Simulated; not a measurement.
**ZrS2 (P-3m1), clamped-ion strain scan**

Level of theory: DFT PBEsol, scalar-relativistic, plane waves, PAW. Cutoff 420 eV, Γ-centred 9×9×6 k-points, Gaussian smearing of 0.05 eV. No spin polarisation. Energies are free energies at this smearing, counted from the undisturbed cell; pressure is positive in compression.

Reference structure (relaxed at this level):

```
CELL_PARAMETERS angstrom
3.62783 0.00000 0.00000
-1.81392 3.14179 0.00000
0.00000 0.00000 5.88570
ATOMIC_POSITIONS crystal
Zr 0.00000 0.00000 0.00000
S 0.33333 0.66667 0.24682
S 0.66667 0.33333 0.75318
```

The cell is strained by ε times the Voigt pattern (1, 0, 0, 0, 0, 0) (xx, yy, zz, yz, xz, xy; engineering shear) with fractional coordinates fixed.

| ε | ΔE (meV/atom) | stress summed along the pattern (GPa, tension positive) | pressure (GPa) | gap on the mesh (eV) |
| --- | --- | --- | --- | --- |
| -0.1000 | 159.3 | -25.06 | 14.0 | 0.00 |
| -0.0750 | 84.9 | -17.63 | 9.8 | 0.12 |
| -0.0500 | 35.7 | -10.80 | 6.0 | 0.42 |
| -0.0250 | 8.4 | -4.96 | 2.8 | 0.67 |
| 0.0000 | 0.0 | -0.01 | 0.0 | 0.81 |
| 0.0250 | 7.5 | 4.19 | -2.4 | 0.82 |
| 0.0500 | 28.5 | 7.72 | -4.4 | 0.83 |
| 0.0750 | 60.7 | 10.68 | -6.1 | 0.82 |
| 0.0875 | 80.5 | 11.97 | -6.9 | 0.82 |
| 0.1000 | 102.4 | 13.14 | -7.6 | 0.82 |

Where the gap reads zero the k-mesh, chosen for the insulator, is on the coarse side.

Timing: 10 of the runs behind this (PBEsol single point; inputs of 3 atoms) needed 5.3 to 12 s of wall time each (median 10 s), on one thread (processor not recorded). The program was a development build.
